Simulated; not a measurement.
# ThP: what the functional changes

How much do pressure and electronic structure of ThP hang on the functional? The cell is held and solved under LDA, PBEsol, r²SCAN. Some runs scale the volume too.

Program: an electronic-structure code. Level of theory: DFT, scalar-relativistic, functionals as named in each step. These are calculated values, not measurements.

## (1) The starting structure

The structure is cubic, space group Fm-3m (No. 225). The conventional cell has a = 5.827 Å, b = 5.827 Å, c = 5.827 Å, α = 90.00°, β = 90.00°, γ = 90.00°. Th (site symmetry m-3m) is surrounded by 6 P at 2.91 Å. Around P (site symmetry m-3m) lie 6 Th at 2.91 Å.

Coordinates:

```cif
data_structure
_symmetry_space_group_name_H-M 'P 1'
_symmetry_Int_Tables_number 1
_cell_length_a 4.1203
_cell_length_b 4.1203
_cell_length_c 4.1203
_cell_angle_alpha 60.000
_cell_angle_beta 60.000
_cell_angle_gamma 60.000
_cell_volume 49.46
loop_
_atom_site_label
_atom_site_type_symbol
_atom_site_fract_x
_atom_site_fract_y
_atom_site_fract_z
_atom_site_occupancy
Th1 Th 0.00000 0.00000 0.00000 1
P1 P 0.50000 0.50000 0.50000 1
```

Atoms are numbered in the order of the input: Th1, P2.

## (2) LDA, LAPW

Input file input.yaml:

```yaml
crystal:
  lattice:
    - [0.0, 2.9135, 2.9135]
    - [2.9135, 0.0, 2.9135]
    - [2.9135, 2.9135, 0.0]
  atoms:
    - { symbol: Th, position: [0.0, 0.0, 0.0] }
    - { symbol: P, position: [0.5, 0.5, 0.5] }
kpoints:
  mp_grid: { grid: [12, 12, 12] }
  band_path:
    path:
      - [0.0, 0.0, 0.0]
      - [0.5, 0.0, 0.5]
      - [0.625, 0.25, 0.625]
      - [0.375, 0.375, 0.75]
      - [0.0, 0.0, 0.0]
      - [0.5, 0.5, 0.5]
      - [0.5, 0.25, 0.75]
      - [0.5, 0.0, 0.5]
    npoints: 5
scf:
  occupations: { method: fermi_dirac, width: 0.03 }
hamiltonian:
  xc: lda
  pseudopotentials: { kind: all_electron, lapw: { basis_error: 0.00025 } }
output:
  forces: true
  stress: true
  eigenvalues: true
```

Command:

```console
$ dft run input.yaml --threads 1 --pin off --max-ram 2048MiB --backend cpu --events-out ev --progress --plain --runs-dir out
```

Output, shortened:

```text
LAPW: plane waves up to 7.112 Å⁻¹, error target 2.5e-4 eV per atom; small_component_spin mean_spin; P in spheres of 1.306 Å, 13 of its electrons in bands, Dirac shells []; Th in spheres of 1.608 Å, 30 of its electrons in bands, Dirac shells []
[...]
Pseudopotentials: kind: all_electron
Pseudopotential: Th, LAPW, valence charge 30, Koelling and Harmon's equation, gaussian nucleus
Pseudopotential: P, LAPW, valence charge 13, Koelling and Harmon's equation, gaussian nucleus
Functional definition: SPW92
[...]
Crystal: 2 atoms, lattice volume = 49.462 Å³
Basis set: ecut = 192.6952563266347 eV, 307 PW (Γ), exchange–correlation at level 2
Bands: 26, of which v1, the nominal top of the filled ones, is band 22 counted from 1 (21 counted from 0)
Symmetry: 48 space group operations
Space group: Fm-3m (ITA 225), of the structure as read, at distance tolerance 3.7e-5 Å
k-points: 72 of 1728
[...]
SCF iter   1: F=—  HF=-728224.484820 eV  |F-HF|=—  |Δ(HF+E_count)|=         —  Δρ=2.99e-2  dr2=9.37e-1  ethr=2.18e-3  ⟨swp⟩=2.0  Hψ=12261  notcnv=0
[...]
the basis was enlarged: its passes take 190.0 KiB over the memory plan, 1 of 1 planned eigensolver slots
[...]
SCF iter  10: F=-728224.203493 eV  HF=-728224.203493 eV  |F-HF|=1.10e-7  |Δ(HF+E_count)|=  6.98e-10  Δρ=8.62e-6  dr2=8.07e-8  ethr=8.21e-10  ⟨swp⟩=3.0  Hψ=5972  notcnv=0
[...]
the search or the solves at the SCF's close seem to have found levels that the self-consistency loop had missed (the run counts 1). By its estimate they hold under 1e-12 electrons; where the run keeps them, the occupations were computed again with them
NSCF: frozen V_eff on 36 k-points
SCF converged after 10 iterations
Free energy (F): -728224.203493 eV
[...]
E sigma→0 (E₀):  -728224.201917 eV
Entropy (-TS):   -0.003152 eV (-1.576 meV/atom)
Fermi energy:    16.840306 eV
[...]
--- Forces (eV/Å), atoms counted from 1 ---
  atom   1  Th    -0.00000000     0.00000000     0.00000000
  atom   2  P      0.00000000    -0.00000000     0.00000000
[...]
--- Stress (GPa, compression-positive) ---
       -3.146121       0.000000       0.000000
        0.000000      -3.146121       0.000000
        0.000000       0.000000      -3.146121
  P = ⅓ Tr σ = -3.1461 GPa (-31.461 kbar)
--- Band table (eV; the first three rows and the last of 72) ---
  k-point 0: bands = ["-258.7023", "-166.3745", "-166.3745", "-166.3745", "-149.8797", "-101.2174", "-101.2174", "-101.2174", "-67.0651", "-67.0651", "-67.0651", "-67.0618", "-67.0618", "-22.8112", "-0.4081", "-0.4081", "-0.4081", "5.8064", "15.1941", "15.1941", "15.1941", "16.9733", [...]
[...]
```

It took 15 s on 1 thread of Intel Xeon Platinum 8488C (Sapphire Rapids), shared host; peak memory 0.44 GiB.

In short: pressure -3.15 GPa; no gap.

## (3) LDA, PAW

input.yaml, as its differences from that of step 2:

```diff
@@ -25,3 +25,3 @@
   xc: lda
-  pseudopotentials: { kind: all_electron, lapw: { basis_error: 0.00025 } }
+  pseudopotentials: { kind: paw }
 output:
@@ -30 +30,6 @@
   eigenvalues: true
+  efg: { contact_densities: true }
+  write_density: true
+  write_potential: true
+  elf: true
+  volumetric_format: npy
```

Command:

```console
$ dft run input.yaml --threads 1 --pin off --max-ram 2048MiB --backend cpu --events-out ev --progress --plain --runs-dir out
```

Output, shortened:

```text
Th: output.efg is read without spin–orbit coupling, which moves field gradients at and beside such atoms by some per cent and up to a factor of two; PAW files take it under magnetization.noncollinear and magnetization.spin_orbit
[...]
Pseudopotentials: kind: paw
Pseudopotential: Th, paw, valence charge 12, recommended cutoff 420 eV (normal)
Pseudopotential: P, paw, valence charge 5, recommended cutoff 420 eV (normal)
[... 1 set-up line as earlier in the session ...]
[...]
Crystal: 2 atoms, lattice volume = 49.462 Å³
Basis set: ecut = 420 eV, 941 PW (Γ)
Bands: 13, of which v1, the nominal top of the filled ones, is band 9 counted from 1 (8 counted from 0)
[... 2 set-up lines as earlier in the session ...]
k-points: 72 of 1728
[...]
--- Forces (eV/Å), atoms counted from 1 ---
  atom   1  Th     0.00000000    -0.00000000     0.00000000
  atom   2  P      0.00000000    -0.00000000     0.00000000
[...]
--- Stress (GPa, compression-positive) ---
       -3.207348       0.000000      -0.000000
        0.000000      -3.207348       0.000000
        0.000000      -0.000000      -3.207348
  P = ⅓ Tr σ = -3.2073 GPa (-32.073 kbar)
--- PAW observables at the nuclei: V_zz in 10²¹ V/m², potentials from the cell's mean, atoms counted from 1 ---
  atom   1  Th V_zz =    +0.000000   η = 0.0000   by run symmetry: forbidden
            electrostatic potential = -20418.724095 V   contact ρ = 30952378.411142 e/Å³
  atom   2  P  V_zz =    -0.000000   η = 0.0000   by run symmetry: forbidden
            electrostatic potential = -1503.480669 V   contact ρ = 15879.702467 e/Å³
--- Band table (eV; the first three rows and the last of 72) ---
  k-point 0: bands = ["-26.7268", "-4.3139", "-4.3139", "-4.3139", "1.9044", "11.2913", "11.2913", "11.2913", "13.0720", "13.0720", "13.0720", "14.1502", "14.2180"]
[...]
```

It took 5.9 s on 1 thread of Intel Xeon Platinum 8488C (Sapphire Rapids), shared host; peak memory 0.5 GiB.

Result: pressure -3.21 GPa; no gap.

## (4) LDA, LAPW, volume × 1.04

Input file input.yaml:

```yaml
crystal:
  lattice:
    - [0.0, 2.951839923, 2.951839923]
    - [2.951839923, 0.0, 2.951839923]
    - [2.951839923, 2.951839923, 0.0]
  atoms:
    - { symbol: Th, position: [0.0, 0.0, 0.0] }
    - { symbol: P, position: [0.5, 0.5, 0.5] }
kpoints:
  mp_grid: { grid: [12, 12, 12] }
scf:
  occupations: { method: fermi_dirac, width: 0.03 }
hamiltonian:
  xc: lda
  pseudopotentials: { kind: all_electron, lapw: { basis_error: 0.00025 } }
output:
  forces: true
  stress: true
  eigenvalues: true
```

Command:

```console
$ dft run input.yaml --threads 1 --pin off --max-ram 2048MiB --backend cpu --events-out ev --progress --plain --runs-dir out
```

Output, shortened:

```text
LAPW: plane waves up to 7.006 Å⁻¹, error target 2.5e-4 eV per atom; small_component_spin mean_spin; P in spheres of 1.325 Å, 13 of its electrons in bands, Dirac shells []; Th in spheres of 1.627 Å, 30 of its electrons in bands, Dirac shells []
[...]
[... 4 set-up lines as earlier in the session ...]
[...]
Crystal: 2 atoms, lattice volume = 51.441 Å³
Basis set: ecut = 186.990854255149 eV, 307 PW (Γ), exchange–correlation at level 2
Bands: 26, of which v1, the nominal top of the filled ones, is band 22 counted from 1 (21 counted from 0)
[... 2 set-up lines as earlier in the session ...]
k-points: 72 of 1728
[...]
the basis was enlarged: its passes take 190.0 KiB over the memory plan, 1 of 1 planned eigensolver slots
[...]
SCF iter  10: F=-728224.138968 eV  HF=-728224.138968 eV  |F-HF|=4.02e-8  |Δ(HF+E_count)|=   6.29e-9  Δρ=5.73e-6  dr2=3.56e-8  ethr=1.10e-9  ⟨swp⟩=2.0  Hψ=5887  notcnv=0
[...]
SCF converged after 10 iterations
Free energy (F): -728224.138968 eV
[...]
E sigma→0 (E₀):  -728224.137304 eV
Entropy (-TS):   -0.003327 eV (-1.663 meV/atom)
Fermi energy:    16.150923 eV
[...]
--- Forces (eV/Å), atoms counted from 1 ---
  atom   1  Th    -0.00000000    -0.00000000     0.00000000
  atom   2  P      0.00000000    -0.00000000     0.00000000
[...]
--- Stress (GPa, compression-positive) ---
       -7.158851       0.000000       0.000000
        0.000000      -7.158851       0.000000
        0.000000       0.000000      -7.158851
  P = ⅓ Tr σ = -7.1589 GPa (-71.589 kbar)
--- Band table (eV; the first three rows and the last of 72) ---
[... band rows left out ...]
[...]
```

It took 12 s on 1 thread of Intel Xeon Platinum 8488C (Sapphire Rapids), shared host; peak memory 0.43 GiB.

Read from it: pressure -7.16 GPa; no gap.

## (5) LDA, PAW, volume × 1.04

input.yaml, as its differences from that of step 4:

```diff
@@ -14,3 +14,3 @@
   xc: lda
-  pseudopotentials: { kind: all_electron, lapw: { basis_error: 0.00025 } }
+  pseudopotentials: { kind: paw }
 output:
@@ -19 +19,2 @@
   eigenvalues: true
+  efg: { contact_densities: true }
```

Command:

```console
$ dft run input.yaml --threads 1 --pin off --max-ram 2048MiB --backend cpu --events-out ev --progress --plain --runs-dir out
```

Output, shortened:

```text
Th: output.efg is read without spin–orbit coupling, which moves field gradients at and beside such atoms by some per cent and up to a factor of two; PAW files take it under magnetization.noncollinear and magnetization.spin_orbit
[...]
[... 4 set-up lines as earlier in the session ...]
[...]
Crystal: 2 atoms, lattice volume = 51.441 Å³
Basis set: ecut = 420 eV, 965 PW (Γ)
Bands: 13, of which v1, the nominal top of the filled ones, is band 9 counted from 1 (8 counted from 0)
[... 2 set-up lines as earlier in the session ...]
k-points: 72 of 1728
[...]
--- Forces (eV/Å), atoms counted from 1 ---
  atom   1  Th     0.00000000     0.00000000     0.00000000
  atom   2  P      0.00000000     0.00000000    -0.00000000
[...]
--- Stress (GPa, compression-positive) ---
       -7.213672      -0.000000       0.000000
        0.000000      -7.213672      -0.000000
        0.000000       0.000000      -7.213672
  P = ⅓ Tr σ = -7.2137 GPa (-72.137 kbar)
--- PAW observables at the nuclei: V_zz in 10²¹ V/m², potentials from the cell's mean, atoms counted from 1 ---
  atom   1  Th V_zz =    +0.000000   η = 0.0000   by run symmetry: forbidden
            electrostatic potential = -20417.768743 V   contact ρ = 30952369.625313 e/Å³
  atom   2  P  V_zz =    -0.000000   η = 0.0000   by run symmetry: forbidden
            electrostatic potential = -1502.632192 V   contact ρ = 15879.796685 e/Å³
--- Band table (eV; the first three rows and the last of 72) ---
  k-point 0: bands = ["-27.4402", "-5.0210", "-5.0210", "-5.0210", "1.4496", "10.7484", "10.7484", "10.7484", "12.5346", "12.5346", "12.5346", "13.5398", "13.6188"]
[...]
```

Run time: 4 s. Hardware: 1 thread of Intel Xeon Platinum 8488C (Sapphire Rapids), shared host; peak memory 0.47 GiB.

Result: pressure -7.21 GPa; no gap.

## (6) PBEsol, LAPW

Input file input.yaml:

```yaml
crystal:
  lattice:
    - [0.0, 2.9135, 2.9135]
    - [2.9135, 0.0, 2.9135]
    - [2.9135, 2.9135, 0.0]
  atoms:
    - { symbol: Th, position: [0.0, 0.0, 0.0] }
    - { symbol: P, position: [0.5, 0.5, 0.5] }
kpoints:
  mp_grid: { grid: [12, 12, 12] }
  band_path:
    path:
      - [0.0, 0.0, 0.0]
      - [0.5, 0.0, 0.5]
      - [0.625, 0.25, 0.625]
      - [0.375, 0.375, 0.75]
      - [0.0, 0.0, 0.0]
      - [0.5, 0.5, 0.5]
      - [0.5, 0.25, 0.75]
      - [0.5, 0.0, 0.5]
    npoints: 5
scf:
  occupations: { method: fermi_dirac, width: 0.03 }
hamiltonian:
  xc: pbesol
  pseudopotentials: { kind: all_electron, lapw: { basis_error: 0.00025 } }
output:
  forces: true
  stress: true
  eigenvalues: true
```

Command:

```console
$ dft run input.yaml --threads 1 --pin off --max-ram 2048MiB --backend cpu --events-out ev --progress --plain --runs-dir out
```

Output, shortened:

```text
LAPW: plane waves up to 7.111 Å⁻¹, error target 2.5e-4 eV per atom; small_component_spin mean_spin; P in spheres of 1.304 Å, 13 of its electrons in bands, Dirac shells []; Th in spheres of 1.610 Å, 30 of its electrons in bands, Dirac shells []
[...]
[... 3 set-up lines as earlier in the session ...]
Functional definition: PBEsol
[...]
Crystal: 2 atoms, lattice volume = 49.462 Å³
Basis set: ecut = 192.63838107140865 eV, 307 PW (Γ), exchange–correlation at level 2
Bands: 26, of which v1, the nominal top of the filled ones, is band 22 counted from 1 (21 counted from 0)
[... 2 set-up lines as earlier in the session ...]
k-points: 72 of 1728
[...]
the basis was enlarged: its passes take 470.1 KiB over the memory plan, 1 of 1 planned eigensolver slots
[...]
SCF iter  10: F=-728421.768546 eV  HF=-728421.768546 eV  |F-HF|=5.05e-8  |Δ(HF+E_count)|=   9.08e-9  Δρ=6.03e-6  dr2=4.00e-8  ethr=7.37e-10  ⟨swp⟩=2.3  Hψ=5703  notcnv=0
[...]
NSCF: frozen V_eff on 36 k-points
SCF converged after 10 iterations
Free energy (F): -728421.768546 eV
[...]
E sigma→0 (E₀):  -728421.766977 eV
Entropy (-TS):   -0.003139 eV (-1.570 meV/atom)
Fermi energy:    16.956880 eV
[...]
--- Forces (eV/Å), atoms counted from 1 ---
  atom   1  Th    -0.00000000     0.00000000     0.00000000
  atom   2  P      0.00000000    -0.00000000     0.00000000
[...]
--- Stress (GPa, compression-positive) ---
       -1.540003       0.000000      -0.000000
        0.000000      -1.540003       0.000000
       -0.000000       0.000000      -1.540003
  P = ⅓ Tr σ = -1.5400 GPa (-15.400 kbar)
--- Band table (eV; the first three rows and the last of 72) ---
[... band rows left out ...]
[...]
```

Wall time 13 s (1 thread of Intel Xeon Platinum 8488C (Sapphire Rapids), shared host); peak memory 0.43 GiB.

This run gives: pressure -1.54 GPa; no gap.

(Continued in part 2 of 2.)
